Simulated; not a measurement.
# BP: changes ranked by their effect on the pressure

```yaml
crystal:
  lattice:
    - [0.00000, 2.26900, 2.26900]
    - [2.26900, 0.00000, 2.26900]
    - [2.26900, 2.26900, 0.00000]
  atoms:
    - { symbol: B, position: [0.00000, 0.00000, 0.00000] }
    - { symbol: P, position: [0.75000, 0.75000, 0.75000] }
```

Atoms are numbered in the order listed.

The cell is COD entry 9008835, as deposited and not checked against the literature; nothing was relaxed.

Theory: DFT, PBE, all-electron LAPW, scalar-relativistic.

Sampling and basis: a Γ-centred 15×15×15 k mesh, Fermi–Dirac smearing of 0.05 eV, basis error target 1 meV/atom, no spin polarisation.

In this reference run the pressure is 1.1 GPa (positive in compression). Each change below is made alone, on the same k mesh, with fractional coordinates held unless an atom is moved; x, y and z are the Cartesian axes.

(1) One change shifts the pressure by -6.3 GPa. Which?
A. volume scaled by 0.98
B. equal xy, yz and zx engineering shear strains of +2 %
C. functional lda
D. functional r2scan
E. equal xy, yz and zx engineering shear strains of +3 %
F. atom 2 (P) moved by (0.0000, 0.0000, 0.1200) Å

## Answers

(1) C. The others give: equal xy, yz and zx engineering shear strains of +3 %, +0.6 GPa; volume scaled by 0.98, +3.5 GPa; equal xy, yz and zx engineering shear strains of +2 %, +0.3 GPa; functional r2scan, -1.3 GPa; atom 2 (P) moved by (0.0000, 0.0000, 0.1200) Å, +1.3 GPa.

Time and hardware: 7 timed runs behind this (inputs of 2 atoms) took 14 to 60 s of wall time each (median 17 s), on one thread of various Arm Neoverse and Intel Xeon processors (where recorded). Some hosts were shared, and the program was a development build.
